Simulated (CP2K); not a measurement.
MnS:

```
CELL_PARAMETERS angstrom
3.95358 0.00000 0.00000
-1.97679 3.42390 0.00000
0.00000 0.00000 6.34253
ATOMIC_POSITIONS crystal
Mn 0.66667 0.33333 0.49884
Mn 0.33333 0.66667 0.99884
S 0.33333 0.66667 0.62615
S 0.66667 0.33333 0.12615
```

The cell is a database's computed one.

Program: CP2K 2026.2. Alike in all runs: task band structure; spin collinear, ferromagnetic start; cell as given; k mesh 8 × 8 × 4.

Problem. Order these runs on this cell by their pressure, lowest first.
A. level PBEsol; potentials or basis GTH_POTENTIALS Mn GTH-PBE-q15; POTENTIAL_UZH S GTH-PBE-q6; TZVP-MOLOPT-SR-GTH, TZVP-MOLOPT-PBE-GTH basis; smearing fermi-dirac 0.1 eV; EPS_DEFAULT 1.0E-10; points a segment of the path (NPOINTS) 8; bands added on the path 6; CUTOFF of the grids 500 Ry
B. level r2SCAN; potentials or basis POTENTIAL_UZH Mn GTH-SCAN-q15, S GTH-SCAN-q6; TZVP-MOLOPT-SR-GTH, TZVP-MOLOPT-SCAN-GTH basis; smearing fermi-dirac 0.01 eV; EPS_DEFAULT 1.0E-9; points a segment of the path (NPOINTS) 6; bands added on the path 2; CUTOFF of the grids 750 Ry
C. level LDA; potentials or basis GTH_POTENTIALS Mn GTH-PADE-q15, S GTH-PADE-q6; TZVP-MOLOPT-SR-GTH, TZVP-MOLOPT-PBE-GTH basis; smearing fermi-dirac 0.1 eV; EPS_DEFAULT 1.0E-9; points a segment of the path (NPOINTS) 10; bands added on the path 4; CUTOFF of the grids 500 Ry

Solution. C (-3.0 GPa), A (0.2 GPa), B (4.2 GPa).

Caveats: the basis of atomic orbitals isn't converged, which shifts pressures, moduli and gaps; only a ferromagnetic start was run, and an antiferromagnetic order may lie lower in energy; the potentials were made for another functional, which shifts forces and pressure (some runs).

Wall time of the runs with 4 atoms in the input: LDA band structure, 17 s; PBEsol band structure, 22 s; r2SCAN band structure, 48 s. They ran on 4 MPI ranks of Intel Xeon 6975P-C (Granite Rapids). Launch command: `OMP_NUM_THREADS=1 mpirun -n 4 cp2k.psmp -i mns_bands.inp -o mns_bands.out`. This isn't a like-for-like benchmark. The hosts were shared, so the times are rough.
